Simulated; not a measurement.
# Gap bowing between TiO₂ and HfO₂

Plane-wave DFT, r2SCAN, scalar-relativistic PAW potentials, cutoff 500 eV, no spin-orbit coupling; no spin polarisation. Hf takes a share x of the Ti sites in ordered cells of 12 atoms, both ends in space group P4_2/mnm (not the usual structure of HfO₂); cell and atoms relaxed, the order of lowest energy found at each x, Kohn–Sham gaps over the whole zone.

| x | space group | V (Å³/atom) | gap (eV) |
| --- | --- | --- | --- |
| 0.000 | P4_2/mnm | 10.402 | 2.220 |
| 0.250 | Immm | ? | ? |
| 0.500 | I4_1md | 11.479 | 2.780 |
| 0.750 | Immm | 12.016 | 3.022 |
| 1.000 | P4_2/mnm | 12.566 | 4.533 |

**Question.** Fit the bowing parameter and predict the missing row.

**Answer.** With E_g(x) = (1 − x)E_A + xE_B − b x(1 − x), the given alloys yield b = 2.39 eV at x = 0.500, 4.97 eV at x = 0.750; least squares gives b = 3.32 eV. At x = 0.250 the line stands at 2.798 eV and the fit at 2.175 eV; the run gave 2.378 eV. The miss is 202 meV: this row alone gives b = 2.24 eV, so one b doesn't serve. Row by row, b is largest next to the wide-gap end, as expected where even a small share of the narrow-gap member's atoms brings its own states to a band edge. Another order at x = 0.500 has a gap of 2.541 eV against 2.780 eV, so the order alone moves the gap by 0.24 eV. A linear mix of volumes gives 10.943 Å³/atom against 10.936 (-0.1 %).

Cost: about 18 core-minutes for the runs cited, on Intel Xeon Platinum 8488C (Sapphire Rapids) (shared hosts).